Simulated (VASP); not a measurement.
Here is a VASP 6.6.1 calculation.

INCAR

```
ALGO = Normal
EDIFF = 1E-6
EDIFFG = -0.01
ENCUT = 600
GGA = PE
IBRION = 2
ISIF = 3
ISMEAR = -1
ISPIN = 2
IVDW = 11
LASPH = True
LCHARG = False
LMAXMIX = 6
LORBIT = 11
LREAL = False
LWAVE = False
MAGMOM = 7 7 0 0 0
NELM = 100
NSW = 40
PREC = Accurate
SIGMA = 0.05
```

The input KPOINTS:

```
k-points
0
Gamma
  6 6 4
```

POSCAR

```
Eu2O3
1.0
    3.7882997899      0.0000000000      0.0000000000
   -1.8941498949      3.2807638552      0.0000000000
    0.0000000000      0.0000000000      5.8208371100
Eu O
2 3
Direct
    0.3333333333      0.6666666667      0.2424440900
    0.6666666667      0.3333333333      0.7575559100
    0.3333333333      0.6666666667      0.6511035700
    0.6666666667      0.3333333333      0.3488964300
    0.0000000000      0.0000000000      0.0000000000
```

Potentials or basis: VASP PAW PBE potentials, release 64 (Eu, O).

The run is started by

```sh
$ cat potpaw_PBE.64/Eu/POTCAR potpaw_PBE.64/O/POTCAR > POTCAR
$ mpirun -np 1 vasp_std > vasp.out
```

(1) Predict the space group after relaxing (to 0.05 Å).

(2) What does it give for the relaxed volume?

(3) Predict the band gap on the k mesh.

(4) Predict the dispersion energy per atom.

Results:

(1) P-3m1 (No. 164).

(2) 14.40 Å³/atom.

(3) none (metal or under the smearing width).

(4) -0.183 eV.

Caveat: spin-orbit coupling is left out, which moves the levels of the heavy elements; without U or exact exchange the f levels are misplaced, which can close gaps and shift moments and volumes; pairwise dispersion overbinds metals, which lowers pressure and volume.

Run time: the PBE+D3 cell relaxation behind this (5 atoms in its input) needed 31 min of wall time on one MPI rank of Intel Xeon Platinum 8488C (Sapphire Rapids). The host was shared, so the time is rough.
